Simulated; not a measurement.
**AlTlF₄: do energies and stresses tell the same story?**

The calculation used an electronic-structure code, DFT r2SCAN, scalar-relativistic, plane waves, PAW.

Settings: cutoff 500 eV, Γ-centred mesh 6×6×4 on the computed 6-atom cell, Gaussian smearing of 0.02 eV; no spin polarisation.

Relaxed cell: P4/mmm, a = 3.646 Å, b = 3.646 Å, c = 6.315 Å, α = 90.00°, β = 90.00°, γ = 90.00°, 6 atoms in the primitive cell. Whether it is the stable form of this composition wasn't checked.

Energies at zero smearing and pressures from the stress tensor, at volumes with shape and atoms relaxed:
```json
{"V (Å³/atom)": "13.149", "E − E(first) (meV/atom)": "0.00", "P (GPa)": "4.83"}
{"V (Å³/atom)": "13.568", "E − E(first) (meV/atom)": "-9.07", "P (GPa)": "2.18"}
{"V (Å³/atom)": "13.988", "E − E(first) (meV/atom)": "-11.85", "P (GPa)": "0.01"}
{"V (Å³/atom)": "14.407", "E − E(first) (meV/atom)": "-9.45", "P (GPa)": "-1.78"}
{"V (Å³/atom)": "14.827", "E − E(first) (meV/atom)": "-2.76", "P (GPa)": "-3.27"}
```

Problem. Check P = −dE/dV between neighbouring volumes, and get the bulk modulus from the pressures alone.

Solution. With 1 eV/Å³ = 160.2 GPa:
```csv
middle V (Å³/atom),−ΔE/ΔV (GPa),mean P (GPa)
13.358,3.462,3.506
13.778,1.062,1.094
14.198,-0.916,-0.888
14.617,-2.553,-2.525
```

The two differ by 0.04 GPa at most. The mean of two end pressures misses the average over a step by about ΔV² P″/12, up to 0.04 GPa here; with that taken off 0.01 GPa remains. Around V = 13.988 Å³/atom, the two neighbours give B = −V ΔP/ΔV = 13.988 × 3.96 / 0.839 = 66.1 GPa, against B0 = 65.8 GPa from the Birch–Murnaghan fit of the energies.

Spin–orbit coupling is left out, which can shift energies with elements as heavy as these.

Wall-clock times with 6 atoms in the input, where recorded: r2SCAN fixed-volume relaxation (4 runs), 25 to 29 s each; r2SCAN cell relaxation, 44 s; r2SCAN single point, 56 s. They ran on one thread (processor not recorded). Launch command: `dft run input.yaml --threads 1 --pin off --max-ram 2560MiB --backend cpu --events-out ev --progress --plain --runs-dir out`. The times give a sense of scale, and aren't a controlled comparison. The program was a development build.
